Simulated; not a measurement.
# SrCu2As2 (I4/mmm): a series of runs

The runs below take SrCu2As2 through single point, relaxation of cell and atoms, with PBE, LDA.

Program: an electronic-structure code. These are calculated values, not measurements. Logs are shortened: lines on timing, memory, paths and dates and some standing lists are left out, and cuts for length are marked.

## (1) The crystal as given

Symmetry: I4/mmm, No. 139, tetragonal system. Conventional cell: a = 4.186 Å, b = 4.186 Å, c = 10.822 Å, α = 90.00°, β = 90.00°, γ = 90.00°. Sr (site symmetry 4/mmm) is surrounded by 8 As at 3.28 Å and 8 Cu at 3.42 Å. Around As (site symmetry 4mm) lie 4 Cu at 2.46 Å and 1 As at 2.81 Å. Cu (site symmetry -4m2) is surrounded by 4 As at 2.46 Å.

The cell is a database's computed one.

## (2) Single point, PBE

input.yaml reads:

```yaml
crystal:
  lattice:
    - [-2.0927710512, 2.0927710512, 5.4109301917]
    - [2.0927710512, -2.0927710512, 5.4109301917]
    - [2.0927710512, 2.0927710512, -5.4109301917]
  atoms:
    - { symbol: Sr, position: [0.0, 0.0, 0.0] }
    - { symbol: As, position: [0.37026857, 0.37026857, 0.0] }
    - { symbol: As, position: [0.62973143, 0.62973143, 0.0] }
    - { symbol: Cu, position: [0.75, 0.25, 0.5] }
    - { symbol: Cu, position: [0.25, 0.75, 0.5] }
hamiltonian:
  xc: pbe
  pseudopotentials: { kind: paw }
kpoints:
  mp_grid: { grid: [9, 9, 9] }
scf:
  occupations: { method: gaussian, width: 0.011 }
output:
  forces: true
  stress: true
  eigenvalues: true
```

Potentials or basis: built-in PAW.

Started as:

```sh
$ dft run input.yaml --threads 2 --pin off --max-ram 5632MiB --backend cpu --events-out ev --progress --plain --runs-dir out
```

The program printed:

```text
Warning: RAYON_NUM_THREADS=2 ignored (pool sized by the plan → 2); use --threads N
basis.fft_grid_basis auto: the FFT boxes are laid along the combinations [[1, 0, 1], [0, 1, 1], [0, 0, 1]] of the cell's own vectors, 4.186, 4.186 and 6.167 Å long. The dense box has 30×30×45 points. Along the cell's own vectors, as sized, it would have 45×45×45, 2.25 times as many. Of the 16 symmetry operations that the crystal satisfies within crystal.symmetry.tolerance (time reversal apart; of a slab, those that keep its plane) the dense box along the cell's own vectors carries 16, and the one as laid loses 12 of those. basis.fft_grid_basis: typed keeps the cell's own vectors: state it where this run's energies or levels are differenced outside the engine with another run's, or held beside a run that keeps those vectors.
Engine: dft, x86_64-unknown-linux-gnu
Pseudopotentials: kind: paw
Pseudopotential: Sr, paw, valence charge 10, recommended cutoff 420 eV (normal), Sr.paw
Pseudopotential: As, paw, valence charge 15, recommended cutoff 420 eV (normal), As.paw
Pseudopotential: Cu, paw, valence charge 19, recommended cutoff 420 eV (normal), Cu.paw
Functional definition: PBE
  parameter kappa = 0.804
  parameter beta = 0.06672455060314922
  exchange = pbe_x(kappa = kappa, mu = beta*pi^2/3)
  correlation = pbe_c(beta = beta)
Crystal: 5 atoms, lattice volume = 94.793 Å³
Basis set: ecut = 420 eV, 1831 PW (Γ), FFT grids on a1+a3, a2+a3, a3, exchange–correlation on 60×60×90 points (8 copies of the dense FFT grid, shifted against one another)
Bands: 47, of which v1, the nominal top of the filled ones, is band 39 counted from 1 (38 counted from 0)
Symmetry: 16 space group operations
Space group: I4/mmm (ITA 139), of the structure as read, at distance tolerance 4.6e-5 Å
k-points: 75 of 729
Non-local potential: Sr, projectors of the file, l = 0: 3, l = 1: 2, l = 2: 2
Non-local potential: As, projectors of the file, l = 0: 2, l = 1: 2, l = 2: 3, l = 3: 1
Non-local potential: Cu, projectors of the file, l = 0: 3, l = 1: 2, l = 2: 3, l = 3: 1
PAW form: soft (Blöchl's): semilocal exchange-correlation on the pseudo side does not see the compensation charge
PAW one-centre angular grid: Sr, 110 points (default); XC on 64 Gauss nodes
PAW one-centre angular grid: As, 590 points (default); XC on 64 Gauss nodes
PAW one-centre angular grid: Cu, 590 points (default); XC on 64 Gauss nodes
Initial density: superposition of atomic densities (neutral atoms: chi_scale 0, normalization atom), corrected by the library's trained network
Initial wavefunctions: pseudopotential atomic-orbital guess
Functional: x = pbe(κ = 0.804, μ = 0.2195149727645171), c = pbe(β = 0.06672455060314922)
SCF iter   1: F=—  HF=-26509.391475 eV  |F-HF|=—  |Δ(HF+E_count)|=         —  Δρ=2.17e-3  dr2=9.98e-3  ethr=1.77e-3  ⟨swp⟩=7.4  Hψ=14725  notcnv=0
preconditioner: auto → Resta (q_TF=auto, 2.641 Å⁻¹)  ε∞=7.0  [insulator: Δε(μ)=0.016 eV  Ē_g=9.841 eV  σ=0.011 eV  W_gap=0.68  n_scr=32 (ndim 8)  ℏωp=24.1 eV  f_vac=0.001  D(μ)=2.62/eV (n_scr^D=14)  ε∞_Penn≈7.0]
SCF iter   2: F=—  HF=-26509.395045 eV  |F-HF|=—  |Δ(HF+E_count)|=   3.57e-3  Δρ=1.08e-3  dr2=7.84e-4  ethr=1.28e-5  ⟨swp⟩=2.9  Hψ=5991  notcnv=0  defer=205
SCF iter   3: F=—  HF=-26509.395022 eV  |F-HF|=—  |Δ(HF+E_count)|=   2.34e-5  Δρ=4.78e-4  dr2=1.93e-4  ethr=1.00e-6  ⟨swp⟩=2.4  Hψ=5600  notcnv=0  defer=130
automatic band count: iteration 3 solves 46 bands in place of 47: the levels show a gap, and the empty bands left out lie too high to hold charge; the band table lists the bands solved (type scf.n_extra_bands for more)
SCF iter   4: F=—  HF=-26509.395025 eV  |F-HF|=—  |Δ(HF+E_count)|=   3.49e-6  Δρ=1.70e-4  dr2=3.43e-5  ethr=2.47e-7  ⟨swp⟩=2.0  Hψ=4414  notcnv=0  defer=130
SCF iter   5: F=—  HF=-26509.395016 eV  |F-HF|=—  |Δ(HF+E_count)|=   9.20e-6  Δρ=5.77e-5  dr2=3.97e-6  ethr=4.40e-8  ⟨swp⟩=2.0  Hψ=4547  notcnv=0  defer=130
SCF iter   6: F=—  HF=-26509.395016 eV  |F-HF|=—  |Δ(HF+E_count)|=   2.29e-7  Δρ=1.55e-5  dr2=3.42e-7  ethr=5.09e-9  ⟨swp⟩=2.0  Hψ=5575  notcnv=0  defer=130
SCF iter   7: F=-26509.395016 eV  HF=-26509.395016 eV  |F-HF|=2.39e-8  |Δ(HF+E_count)|=   1.91e-7  Δρ=5.89e-6  dr2=4.58e-8  ethr=1.28e-10  ⟨swp⟩=9.0  Hψ=16545  notcnv=0
SCF 1 converged in 7 iterations: F = -26509.395016 eV  dr2 = 4.58e-8
SCF converged after 7 iterations
Free energy (F): -26509.395016 eV
Harris-Foulkes:  -26509.395016 eV  (|F-HF|=2.39e-8)
Internal energy: -26509.394877 eV  (E = F + TS)
E sigma→0 (E₀):  -26509.394947 eV
Entropy (-TS):   -0.000139 eV (-0.028 meV/atom)
Fermi energy:    12.381283 eV
--- Per-component energies (eV) ---
  E_band       = -1361.746799
  E_kinetic    = 1053.625100
  E_local      = -15113.373089  (includes V_loc(G=0)·N_el)
  E_nonlocal   = -353.109730
  E_hartree    = 7047.702238
  E_xc         = -511.910408
  E_vxc        = -553.245143  (∫ρ·V_xc dr)
  E_paw        = -9696.709593  (= ΣΔE_a)
  E_vpaw       = -491.040288  (= ΣTr[D̂ρ^β])
  E_aug_tail   = 0.000567  (compensation charges beyond the density's cutoff)
  E_ewald      = -8935.619963
  E_smearing   = -0.000139  (= −TS)
  E_closure    = -0.000000  (closes the sum)
  Σ components = -26509.395016   (vs F -26509.395016, Δ=0.00e0)
--- Forces (eV/Å), atoms counted from 1 ---
  atom   1  Sr     0.00000000     0.00000000     0.00000000
  atom   2  As    -0.00000000     0.00000000     0.15525754
  atom   3  As     0.00000000     0.00000000    -0.15525754
  atom   4  Cu     0.00000000     0.00000000     0.00000000
  atom   5  Cu     0.00000000     0.00000000     0.00000000
  max |Σ_I F_I| component: 5.55e-17 eV/Å
--- Stress (GPa, compression-positive) ---
        1.904560       0.000000       0.000000
        0.000000       1.904560       0.000000
        0.000000      -0.000000       2.059981
  P = ⅓ Tr σ = 1.9564 GPa (19.564 kbar)
--- Band table (eV; the first three rows and the last of 75) ---
  k-point 0: bands = ["-100.5771", "-100.5762", "-57.9622", "-57.9622", "-57.9568", "-57.9553", "-57.9536", "-57.9536", "-23.3460", "-23.3169", "-23.3169", "-23.3129", "-23.3076", "-23.3076", "-23.2406", "-23.2402", "-23.2358", "-23.2339", "-23.0070", "-5.1037", "-5.0316", "-5.0316", "-0.3859", "2.0566", "6.2507", "8.1372", "8.1372", "8.5270", "8.5976", "8.8547", "8.8547", "9.3579", "9.4898", "9.5532", "9.9266", "10.1827", "10.1827", "12.3449", "12.3449", "12.8735", "14.3001", "14.3248", "14.5384", "16.6583", "16.8573", "17.3672"]
  k-point 1: bands = ["-100.5771", "-100.5763", "-57.9623", "-57.9611", "-57.9567", "-57.9554", "-57.9547", "-57.9535", "-23.3460", "-23.3175", "-23.3169", "-23.3128", "-23.3077", "-23.3075", "-23.2405", "-23.2400", "-23.2359", "-23.2340", "-23.0047", "-5.0958", "-5.0646", "-5.0487", "-0.2249", "2.0250", "6.3840", "7.9233", "8.1729", "8.5526", "8.5573", "8.6616", "8.9562", "9.3357", "9.4677", "9.4968", "9.6005", "10.0796", "10.2651", "11.5951", "11.6722", "13.9695", "14.5374", "15.0170", "15.1961", "16.5613", "17.1789", "17.2778"]
  k-point 2: bands = ["-100.5770", "-100.5764", "-57.9625", "-57.9584", "-57.9575", "-57.9565", "-57.9556", "-57.9533", "-23.3458", "-23.3186", "-23.3170", "-23.3126", "-23.3079", "-23.3072", "-23.2402", "-23.2396", "-23.2368", "-23.2342", "-22.9988", "-5.1281", "-5.0917", "-5.0774", "0.1575", "1.9677", "6.5329", "7.6817", "7.7698", "8.2719", "8.6270", "8.7859", "9.1872", "9.2682", "9.3641", "9.3764", "9.4124", "9.7874", "10.2639", "10.9106", "11.0703", "14.4569", "15.3093", "15.5792", "15.6452", "16.2716", "17.0635", "17.3621"]
  k-point 74: bands = ["-100.5771", "-100.5762", "-57.9619", "-57.9619", "-57.9568", "-57.9553", "-57.9539", "-57.9539", "-23.3465", "-23.3182", "-23.3179", "-23.3125", "-23.3066", "-23.3066", "-23.2411", "-23.2395", "-23.2350", "-23.2347", "-23.0055", "-5.1342", "-5.0601", "-5.0294", "0.6184", "0.6997", "7.2568", "8.0936", "8.1873", "8.4942", "8.5291", "8.6334", "8.6366", "9.2393", "9.5237", "9.7738", "9.8514", "10.3714", "11.3137", "11.3325", "12.9324", "13.0805", "13.2208", "14.0508", "15.6338", "16.1452", "16.2581", "17.0329"]
```

It took 2.7 s on 2 threads of AMD EPYC 9R45 (Zen 5), shared host; peak memory 0.61 GiB.

Results:

- Free energy: -26509.3950 eV
- Pressure: 2.0 GPa
- Largest force: 0.155 eV/Å
- Band gap on the k mesh: none (metal or under the smearing width)

Forces on the atoms (eV/Å):
```
Sr   0.000  0.000  0.000
As   0.000  0.000  0.155
As   0.000  0.000 -0.155
Cu   0.000  0.000  0.000
Cu   0.000  0.000  0.000
```

Stress tensor (GPa, compression positive):
```
1.90 0.00 0.00
0.00 1.90 0.00
0.00 0.00 2.06
```

## (3) Relaxation of cell and atoms, PBE

Changes to input.yaml since step 2:

```diff
@@ -17,3 +17,3 @@
 scf:
-  occupations: { method: gaussian, width: 0.011 }
+  occupations: { method: fermi_dirac, width: 0.05 }
 output:
@@ -21,2 +21,5 @@
   stress: true
-  eigenvalues: true
+relax:
+  f_tol: 0.01
+  max_steps: 40
+  cell: { stress_tol: 0.05 }
```

Potentials or basis: built-in PAW.

Started as:

```sh
$ dft run input.yaml --threads 2 --pin off --max-ram 5632MiB --backend cpu --events-out ev --progress --plain --runs-dir out
```

It took 14 s on 2 threads of AMD EPYC 9R45 (Zen 5), shared host; peak memory 0.61 GiB.

Results (log left out):

```
Free energy                            : -26509.4208 eV
Relaxed volume                         : 19.45 Å³/atom
Relaxed cell                           : a = 6.252 Å, b = 6.252 Å, c = 6.252 Å, α = 140.71°, β = 140.71°, γ = 56.78°
Space group after relaxing (to 0.05 Å) : I4/mmm (No. 139)
Energy gained by relaxing              : 3.3 meV/atom
Ionic steps                            : 5
Pressure after relaxing                : 0.0 GPa
Largest force after relaxing           : 0.003 eV/Å
```

Forces in eV/Å, atoms in the order of the input:
```
Sr   0.000  0.000  0.000
As   0.000  0.000 -0.003
As   0.000  0.000  0.003
Cu   0.000  0.000  0.000
Cu   0.000  0.000  0.000
```

Step by step:
| step | energy change (eV) | largest force (eV/Å) | volume (Å³) |
| --- | --- | --- | --- |
| 1 | 0.0000 | 0.1580 | 94.79 |
| 2 | -0.0139 | 0.1095 | 96.97 |
| 3 | -0.0158 | 0.0188 | 97.24 |
| 4 | -0.0159 | 0.0032 | 97.23 |
| 5 | -0.0165 | 0.0033 | 97.23 |

Final structure:
```
Sr As Cu
1.0
    -2.10224    2.10224    5.50029
     2.10224   -2.10224    5.50029
     2.10224    2.10224   -5.50029
Sr As Cu
1 2 2
Cartesian
  0.0000 0.0000 0.0000
  0.0000 0.0000 4.0809
  0.0000 0.0000 6.9197
  0.0000 2.1022 2.7501
  2.1022 0.0000 2.7501
```

Caveat: the plane-wave basis is chosen anew once the cell has moved, so the energies of steps on either side of that aren't comparable.

## (4) Relaxation of cell and atoms, LDA

Changes to input.yaml since step 3:

```diff
@@ -12,3 +12,3 @@
 hamiltonian:
-  xc: pbe
+  xc: lda
   pseudopotentials: { kind: paw }
@@ -21,2 +21,6 @@
   stress: true
+  write_density: true
+  write_potential: true
+  elf: true
+  volumetric_format: npy
 relax:
```

Started as:

```sh
$ dft run input.yaml --threads 2 --pin off --max-ram 5632MiB --backend cpu --events-out ev --progress --plain --runs-dir out
```

Run time: 18 s. Hardware: 2 threads of AMD EPYC 9R45 (Zen 5), shared host; peak memory 0.66 GiB.

Results (log left out):

```yaml
Free_energy: -26105.8742 eV
Relaxed_volume: 17.80 Å³/atom
Relaxed_cell: a = 6.070 Å, b = 6.070 Å, c = 6.070 Å, α = 140.70°, β = 140.70°, γ = 56.79°
Space_group_after_relaxing_to_0.05_Å: I4/mmm (No. 139)
Energy_gained_by_relaxing: 19.3 meV/atom
Ionic_steps: 7
Pressure_after_relaxing: 0.0 GPa
Band_gap_on_the_k_mesh: none (metal or under the smearing width)
```

The path:
```
step  energy change (eV)  largest force (eV/Å)  volume (Å³)
   1              0.0000                0.1815        94.79
   2             -0.0891                0.2929        88.76
   3             -0.0968                0.0867        89.04
   4             -0.0978                0.0007        88.93
   5             -0.0978                0.0038        88.98
   6             -0.0979                0.0001        89.00
   7             -0.0963                0.0002        89.00
```

Final structure:
```
CELL_PARAMETERS angstrom
-2.04126 2.04126 5.33984
2.04126 -2.04126 5.33984
2.04126 2.04126 -5.33984
ATOMIC_POSITIONS crystal
Sr 0.00000 0.00000 0.00000
As 0.37091 0.37091 0.00000
As 0.62909 0.62909 0.00000
Cu 0.75000 0.25000 0.50000
Cu 0.25000 0.75000 0.50000
```

Levels at points of the mesh, in eV from the Fermi level:
| k point | band 37 | band 38 | band 39 | band 40 | band 41 | band 42 |
| --- | --- | --- | --- | --- | --- | --- |
| (0.00, 0.00, 0.00) | -2.31 | 0.07 | 0.07 | 0.34 | 2.10 | 2.21 |

Caveat: the plane-wave basis is chosen anew once the cell has moved, so the energies of steps on either side of that aren't comparable; the PAW data sets come from PBE, with cores solved anew for the run's functional, which leaves a small shift of forces and pressure.

## (5) The runs side by side

| task | level | cell | smearing | gap on the mesh (eV) | pressure (GPa) | relaxed volume (Å³/atom) |
| --- | --- | --- | --- | --- | --- | --- |
| single point | PBE | as given | gaussian 0.011 eV | none | 2.0 | - |
| relaxation of cell and atoms | PBE | relaxed | fermi-dirac 0.05 eV | - | 0.0 | 19.45 |
| relaxation of cell and atoms | LDA | relaxed | fermi-dirac 0.05 eV | none | 0.0 | 17.80 |

Alike in all rows: potentials or basis built-in PAW; no spin polarisation; k mesh 9 × 9 × 9; cutoff (eV) 420.

Caveats: the plane-wave basis is chosen anew once the cell has moved, so the energies of steps on either side of that aren't comparable (some runs); the PAW data sets come from PBE, with cores solved anew for the run's functional, which leaves a small shift of forces and pressure (some runs).

Absolute energies hang on the potentials; compare differences alone.
